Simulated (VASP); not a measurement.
## NaIrO3 in VASP: the effect of strain

The system is NaIrO3.

```
Ir Na O
1.0
     1.53854   -5.07206    0.00000
     1.53854    5.07206    0.00000
     0.00000    0.00000    6.87527
Ir Na O
2 2 6
Direct
  0.50000 0.50000 0.50000
  0.50000 0.50000 0.00000
  0.75158 0.24842 0.25000
  0.24842 0.75158 0.75000
  0.11591 0.88409 0.44042
  0.88409 0.11591 0.55958
  0.11591 0.88409 0.05958
  0.88409 0.11591 0.94042
  0.42539 0.57461 0.25000
  0.57461 0.42539 0.75000
```

The cell is a database's computed one.

The cell isn't the ideal one: strain = -0.04.

Alike in all runs:

```yaml
Program: VASP 6.6.1
Task: single point
Functional: PBE
Potentials_or_basis: VASP PAW PBE potentials, release 64 (Ir, Na_pv, O)
Cutoff: 520 eV
k_mesh: 7 × 7 × 3
Occupations: fermi-dirac, width 0.05 eV
Spin: no spin polarisation
Strain_kind: uniaxial_z
Further_INCAR_settings: ALGO = Normal; EDIFF = 1e-06
```

```tsv
strain	pressure (GPa)	largest force (eV/Å)
-0.04	15.2	0.98
-0.02	10.0	0.46
-0.01	7.7	0.25
0	5.5	0.17
0.01	?	?
0.02	1.8	0.23
0.04	-1.4	0.45
```

**Question.** What does the run with strain 0.01 give?

**Answer.** Pressure 3.6 GPa; largest force 0.12 eV/Å.

Worked out: A parabola through the other rows of the pressure, of slope -190 GPa per unit of strain there, gives 3.6 GPa, against the run's 3.6. A parabola through the other rows of the largest force, of slope 0.351 eV/Å per unit of strain there, gives 0.15 eV/Å, against the run's 0.12.

Time and hardware: 7 timed runs behind this (PBE single point; inputs of 10 atoms) needed 5.1 to 5.9 min of wall time each (median 5.5 min), on one MPI rank of AMD EPYC 7R43 (Zen 3). Launch command: `mpirun -np 1 vasp_std > vasp.out`. The hosts were shared with other jobs, which can slow a run.
